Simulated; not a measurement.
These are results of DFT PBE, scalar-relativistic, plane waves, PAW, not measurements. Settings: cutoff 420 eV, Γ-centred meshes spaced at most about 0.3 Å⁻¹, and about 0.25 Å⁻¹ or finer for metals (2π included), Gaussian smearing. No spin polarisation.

These are static total energies at zero pressure.

Two forms of LiPt2 were relaxed alike.

A.

Space group Fd-3m:1 (No. 227). a = 7.439 Å, b = 7.439 Å, c = 7.439 Å, α = 90.00°, β = 90.00°, γ = 90.00°
```csv
atom,site,symmetry,x,y,z
Li,8a,-43m,0.5000,0.0000,0.5000
Pt,16d,.-3m,0.1250,0.6250,0.1250
```

B.

Space group R-3m:H (No. 166). a = 2.714 Å, b = 2.714 Å, c = 20.717 Å, α = 90.00°, β = 90.00°, γ = 120.00°
```csv
atom,site,symmetry,x,y,z
Li,3a,-3m,0.0000,0.0000,0.0000
Pt,6c,3m,0.6667,0.3333,0.1041
```

Problem. Which would you expect to be lower, and how large is the difference?

Solution. A is lower, by 60 meV/atom. A has the cubic Laves (C15) type, space group Fd-3m (No. 227), 17.2 Å³/atom and no gap on its mesh; B has space group R-3m (No. 166), 14.7 Å³/atom and no gap. Counting all near atoms (those within 1.25 times the shortest distance at each site; a plus sign parts nearer from farther groups), A has Li 16, Pt 6+6 and B has Li 12, Pt 9+3. The lower one is the more open, so pressure narrows the difference. In A, Li is surrounded by 12 Pt at 3.08 Å and 4 Li at 3.22 Å; Pt is surrounded by 6 Pt at 2.63 Å and 6 Li at 3.08 Å. In B, Li has 6 Pt at 2.66 Å and 6 Li at 2.71 Å; around Pt lie 3 Li at 2.66 Å, 6 Pt at 2.71 Å and 3 Pt at 3.03 Å. Origin: A, reached from a cell as deposited in COD; B, invented.

Spin–orbit coupling, which can matter for Pt, is left out. Cells relaxed within their symmetry can be saddle points.
